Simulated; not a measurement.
Runs of the program on CaS (Oldhamite). It takes space group Fm-3m (No. 225, cubic). Conventional cell: a = 5.686 Å, b = 5.686 Å, c = 5.686 Å, α = 90.00°, β = 90.00°, γ = 90.00°. Around Ca (site symmetry m-3m) lie 6 S at 2.84 Å. Around S (site symmetry m-3m) lie 6 Ca at 2.84 Å.

| task | level | cutoff (eV) | smearing | points for each segment of the path | q mesh | gap on the mesh (eV) | pressure (GPa) | V0 of scaled cells (Å³/atom) | B0 (GPa) |
| --- | --- | --- | --- | --- | --- | --- | --- | --- | --- |
| band structure | r2SCAN | 500 | fermi-dirac 0.05 eV | 14 | - | (c) | 0.3 | - | - |
| phonons | PBE | 420 | fixed | 8 | 2 × 2 × 2 | 2.35 | - | - | - |
| equation of state | PBEsol | 420 | fermi-dirac 0.05 eV | - | - | - | - | 22.34 | 62 |
| band structure | PBEsol | 420 | fermi-dirac 0.05 eV | 14 | - | (a) | (b) | - | - |
| equation of state | r2SCAN | 500 | fermi-dirac 0.05 eV | - | - | - | - | 23.10 | 61 |
| Born charges and dielectric tensor | PBE | 420 | fixed | - | - | 2.35 | - | - | - |

Alike in all rows: potentials or basis built-in PAW; no spin polarisation; cell as given; k mesh 8 × 8 × 8.

Q: Fill in the values left out.

A: (a) 2.23; (b) -1.6; (c) 2.79.

Caveats: the PAW data sets come from PBE, with cores solved anew for the run's functional, which leaves a small shift of forces and pressure (some runs); the PAW data sets were made with another functional, which shifts forces and pressure a little (some runs).

A k mesh can miss the band edges.

Run times: 6 timed runs behind this took 1.9 to 30 s of wall time each (median 7.7 s), on 2 threads of Arm Neoverse V2. Among them: PBEsol band structure (2 atoms), 1.9 s; r2SCAN band structure (2 atoms), 3 s; PBEsol equation of state (2 atoms), 5 s; r2SCAN equation of state (2 atoms), 10 s; PBE phonon run, 30 s. The times give a sense of scale, and aren't a controlled comparison. The hosts were shared, and the program was a development build.
